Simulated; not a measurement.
**Point defect: H interstitial in BN**

Theory: DFT PBE, scalar-relativistic, plane waves, PAW. (420 eV cutoff, 2×2×2 k-mesh, Gaussian smearing of 0.01 eV, collinear spin in charge 0 alone)

Host crystal, relaxed:

```cif
data_structure
_symmetry_space_group_name_H-M 'P 1'
_symmetry_Int_Tables_number 1
_cell_length_a 2.5122
_cell_length_b 2.5122
_cell_length_c 8.3432
_cell_angle_alpha 90.000
_cell_angle_beta 90.000
_cell_angle_gamma 120.000
_cell_volume 45.60
loop_
_atom_site_label
_atom_site_type_symbol
_atom_site_fract_x
_atom_site_fract_y
_atom_site_fract_z
_atom_site_occupancy
B1 B 0.33333 0.66667 0.25000 1
B2 B 0.66667 0.33333 0.75000 1
N1 N 0.33333 0.66667 0.75000 1
N2 N 0.66667 0.33333 0.25000 1
```

Supercell of 48 atoms, rows in host cell vectors: 0 0 1; 2 -2 0; 2 4 0. Atoms relax at the host's cell, keeping the symmetry that the supercell leaves at the site. The cell is small, so energies carry finite-size errors of tenths of an eV. The host's Kohn–Sham gap is 4.40 eV. Atoms are taken from and returned to the elements' standard states. Charged cells are corrected for image charges with the computed static dielectric tensor (mean 4.4) and aligned with the host's potential at far atoms (alignment terms reach 0.05 eV; the program doubts the alignment in some charges, where it is up to 0.05 eV). No band-filling term is added, and the Fermi level counts from the host's valence band top.

Defect: H interstitial set at (0.000, 0.000, 0.000) of the host cell. Before relaxation its nearest neighbours are 6 B at 2.54 Å, 6 N at 2.54 Å.

```json
{"charge": "+1", "E_f at the valence band top (eV)": "2.99", "over the neutral state (eV)": "0.55", "moment (μB)": "0.00", "largest move (Å)": "0.43", "atoms near the site": "6 N at 2.20 Å, 6 B at 2.25 Å"}
{"charge": "0", "E_f at the valence band top (eV)": "2.45", "over the neutral state (eV)": "0.00", "moment (μB)": "1.00", "largest move (Å)": "0.22", "atoms near the site": "6 B at 2.71 Å, 6 N at 2.72 Å"}
{"charge": "-1", "E_f at the valence band top (eV)": "5.66", "over the neutral state (eV)": "3.22", "moment (μB)": "0.00", "largest move (Å)": "0.30", "atoms near the site": "6 B at 2.72 Å, 6 N at 2.80 Å"}
```

Among the charges computed the stable one is 0 at the valence band top, changing to -1 at 3.22 eV. Other sites of the defect weren't tried.

Run times: 7 of the runs behind this (inputs of 2 to 49 atoms) needed 0.82 to 36 s of wall time each (median 5 s), on 1 to 8 threads of Arm Neoverse V2 or Intel Xeon 6975P-C (Granite Rapids), where recorded. For example: PBE single point (48 atoms), 5 s on 4 threads; PBE relaxation (3 runs, 49 atoms), 17 to 36 s each on 4 threads. Launch command of the longest: `dft run input.yaml --threads 4 --pin off --max-ram 8192MiB --backend cpu --events-out ev --progress --plain --runs-dir out`. The times give a sense of scale, and aren't a controlled comparison. Some machines were shared, so the times are rough. The program was a development build.
